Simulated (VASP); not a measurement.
Crystal: LaCoSi.

```
La Co Si
1.0
     4.06113    0.00000    0.00000
     0.00000    4.06113    0.00000
     0.00000    0.00000    7.30428
La Co Si
2 2 2
Direct
  0.50000 0.00000 0.69518
  0.00000 0.50000 0.30482
  0.50000 0.50000 0.00000
  0.00000 0.00000 0.00000
  0.50000 0.00000 0.15400
  0.00000 0.50000 0.84600
```

The cell comes from a database or a generator and needn't be the stable form of this composition.

```yaml
Program: VASP 6.6.1
Task: single point
Functional: PBE
Potentials_or_basis: VASP PAW PBE potentials, release 64 (La, Co, Si)
Cutoff: 520 eV
k_mesh: 7 × 7 × 4
Occupations: fermi-dirac, width 0.05 eV
Spin: collinear spin, ferromagnetic start
Starting_moments: "[0.0, 0.0, 2.0, 2.0, 0.0, 0.0] μB"
```

On this cell: pressure 1.2 GPa; largest force 0.278 eV/Å; net moment 0.75 μB per cell; site moments La -0.03; Co +0.46; Si -0.01 μB; band gap on the k mesh none (metal or under the smearing width).

The same run follows on a disturbed copy (atoms moved at random, drawn with an rms of 0.05 Å):

```
La Co Si
1.0
     4.06113    0.00000    0.00000
     0.00000    4.06113    0.00000
     0.00000    0.00000    7.30428
La Co Si
2 2 2
Direct
  0.49663 0.99421 0.70193
  0.99076 0.51262 0.30827
  0.50298 0.50048 0.99424
  0.99595 0.00309 0.99563
  0.50432 0.99255 0.14828
  0.99418 0.51608 0.84662
```

Question: What changes?

Answer: The energy (extrapolated to zero smearing) moves by +18.2 meV/atom; pressure 2.2 GPa; largest force 0.937 eV/Å; net moment 0.79 μB per cell; site moments La -0.03; Co +0.48; Si -0.00 μB; band gap on the k mesh none (metal or under the smearing width).

Forces in eV/Å, atoms in the order of the input:
```
La  -0.024  0.411 -0.753
La   0.254 -0.341  0.033
Co  -0.351 -0.163  0.340
Co   0.247  0.328  0.275
Si  -0.416  0.512  0.593
Si   0.290 -0.746 -0.487
```

Stress tensor (GPa, compression positive):
```
 1.76 -0.11 -0.28
-0.11  1.58 -0.21
-0.28 -0.21  3.37
```

Timing: of two timed runs behind this (PBE single point; inputs of 6 atoms), the shorter took 4.7 min of wall time and the longer 16 min, on one MPI rank of Intel Xeon 6975P-C (Granite Rapids). Launch command: `mpirun -np 1 vasp_std > vasp.out`. The hosts were shared with other jobs.
